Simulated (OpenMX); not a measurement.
SiC (Moissanite 3C) under changes of volume

One of the cells (10.346 Å³/atom); the others are scaled copies at fixed shape and fractional positions:

```
Si C
1.0
     0.00000    2.17900    2.17900
     2.17900    0.00000    2.17900
     2.17900    2.17900    0.00000
Si C
1 1
Direct
  0.00000 0.00000 0.00000
  0.75000 0.75000 0.75000
```

* Program: OpenMX 3.8.5
* Functional: LDA
* Potentials or basis: OpenMX 2013 LDA set, Si7.0-s2p2d1, C6.0-s2p2d1, fixed grid of 27 × 27 × 27 points
* k mesh: 11 × 11 × 11
* Occupations: fermi-dirac, width 0.05 eV
* Spin: no spin polarisation

| volume (Å³/atom) | energy over the lowest point (meV/atom) | gap on the mesh (eV) |
| --- | --- | --- |
| 9.725 | 19.32 | 1.37 |
| 9.932 | ? | ? |
| 10.139 | 0.00 | 1.40 |
| 10.346 | 0.12 | 1.42 |
| 10.553 | 5.87 | 1.43 |
| 10.760 | 16.82 | 1.45 |
| 10.967 | 32.37 | 1.46 |

Question: What does the run at 9.932 Å³/atom give?

Answer: Energy over the lowest point 6.20 meV/atom; gap on the mesh 1.39 eV.

Worked out: A Birch-Murnaghan fit of order 3 (a polynomial in V^(-2/3)) to the other rows has its minimum at 10.24 Å³/atom with B0 = V·E''(V) = 229 GPa and B' = 4.0. It gives 6.18 meV/atom at 9.932 Å³/atom, against the run's 6.20. A straight line through the other rows of the gap, of slope 0.763 eV per unit of ln V, gives 1.39 eV, against the run's 1.39.

Energies are extrapolated to zero smearing.

Caveats: an odd mesh through Γ misses points on the zone boundary, where band edges often lie; the basis of atomic orbitals isn't converged, which shifts pressures, moduli and gaps.

Run times: 7 timed runs behind this (LDA single point; inputs of 2 atoms) needed 65 to 71 s of wall time each (median 67 s), on one thread of Intel Xeon 6975P-C (Granite Rapids). Launch command: `openmx SiC.dat -nt 1 > SiC.std`. The hosts were shared with other jobs.
